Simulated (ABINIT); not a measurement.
Runs of ABINIT 10.8.3 (patched build) on CsI. It takes space group Pm-3m (No. 221, cubic). Conventional cell: a = 4.567 Å, b = 4.567 Å, c = 4.567 Å, α = 90.00°, β = 90.00°, γ = 90.00°. Cs (site symmetry m-3m) has 8 I at 3.95 Å as nearest neighbours. Around I (site symmetry m-3m) lie 8 Cs at 3.95 Å. 

| task | level | potentials or basis | k mesh | cutoff (eV) | fine-grid cutoff | gap on the mesh (eV) | pressure (GPa) |
| --- | --- | --- | --- | --- | --- | --- | --- |
| band structure | RPBE | JTH PAW PBE v2.0 | 6 × 6 × 6 | 544 | 1088.46 eV | (c) | 2.0 |
| band structure | PBE | PseudoDojo NC SR PBE v0.5 standard | 6 × 6 × 6 | 952 | - | 3.88 | 0.7 |
| band structure | PBEsol | JTH PAW PBE v2.0 | 6 × 6 × 6 | 544 | 1088.46 eV | 3.70 | (a) |
| band structure | rPW86PBE | JTH PAW PBE v2.0 | 6 × 6 × 6 | 544 | 1088.46 eV | 3.75 | 1.0 |
| single point | PBE | JTH PAW PBE v2.0 | 5 × 5 × 5 | 544 | 1088.46 eV | (b) | 0.7 |
| band structure | PBE | SG15 NC PBE v1.2 | 6 × 6 × 6 | 952 | - | 3.88 | 0.8 |

Alike in all rows: no spin polarisation; cell as given; smearing fermi-dirac 0.05 eV.

**Question.** Estimate the missing entries.

**Answer.** (a) -0.5; (b) 3.92; (c) 4.16.

Caveats: spin-orbit coupling is left out, which moves the levels of the heavy elements; the PAW data sets were made with another functional, which shifts forces and pressure a little (some runs); an odd mesh through Γ misses points on the zone boundary, where band edges often lie (some runs).

A k mesh can miss the band edges, and the runs leave out spin-orbit coupling on Cs, I.

The runs don't all hold the same shells in valence.

Wall times with 2 atoms in the input: PBE single point, 7.1 s; PBEsol band structure, 24 s; rPW86PBE band structure, 25 s; RPBE band structure, 28 s; PBE band structure (2 runs), 84 s to 2.2 min each. They ran on one thread of Intel Xeon 6975P-C (Granite Rapids). Launch command: `abinit run.abi > log 2>&1`. The times give a sense of scale, and aren't a controlled comparison. The hosts were shared with other jobs, which can slow a run.
